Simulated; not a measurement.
SnS2 (Berndtite-2T) under changes of volume

One of the cells (22.432 Å³/atom); the others are scaled copies at fixed shape and fractional positions:

```xyz
3
Lattice="3.6390 0.0000 0.0000 -1.8195 3.1515 0.0000 0.0000 0.0000 5.8680" Properties=species:S:1:pos:R:3 pbc="T T T"
Sn    0.0000    0.0000    0.0000
S     1.8195    1.0505    4.4010
S     0.0000    2.1010    1.4670
```

* Program: an electronic-structure code
* Functional: r2SCAN
* Potentials or basis: built-in PAW
* Cutoff: 500 eV (not typed: the program's choice for these potentials)
* k mesh: 8 × 8 × 5
* Occupations: fermi-dirac, width 0.05 eV
* Spin: no spin polarisation

```tsv
volume (Å³/atom)	energy over the lowest point (meV/atom)	pressure (GPa)	gap on the mesh (eV)	largest force (eV/Å)
21.086	?	?	?	?
21.535	26.13	6.2	1.88	0.417
21.983	11.83	4.0	1.83	0.190
22.432	3.33	2.1	1.78	0.019
22.880	0.00	0.3	1.73	0.212
23.329	1.30	-1.2	1.68	0.388
23.778	6.74	-2.6	1.63	0.551
```

Question: What does the run at 21.086 Å³/atom give?

Answer: Energy over the lowest point 46.89 meV/atom; pressure 8.7 GPa; gap on the mesh 1.94 eV; largest force 0.665 eV/Å.

Worked out: A Birch-Murnaghan fit of order 3 (a polynomial in V^(-2/3)) to the other rows has its minimum at 22.97 Å³/atom with B0 = V·E''(V) = 83 GPa and B' = 4.8 at fixed shape and positions, which overstates the stiffness. It gives 46.97 meV/atom at 21.086 Å³/atom, against the run's 46.89, and -dE/dV = 8.7 GPa, against 8.7. A straight line through the other rows of the gap, of slope -2.52 eV per unit of ln V, extrapolates to 1.93 eV, against the run's 1.94.

Energies are extrapolated to zero smearing.

Caveats: odd divisions of the mesh miss points on the zone boundary, where band edges often lie, so the gap on the mesh can be too wide; spin-orbit coupling is left out, which moves the levels of the heavy elements; the PAW data sets come from PBE, with cores solved anew for the run's functional, which leaves a small shift of forces and pressure.

A mesh can miss the band edges.

Timing: 7 timed runs behind this (r2SCAN single point; inputs of 3 atoms) took 2.2 to 2.9 s of wall time each (median 2.2 s), on 2 threads of Intel Xeon Platinum 8488C (Sapphire Rapids). Launch command: `dft run input.yaml --threads 2 --pin off --max-ram 5632MiB --backend cpu --events-out ev --progress --plain --runs-dir out`. The hosts were shared, and the program was a development build.
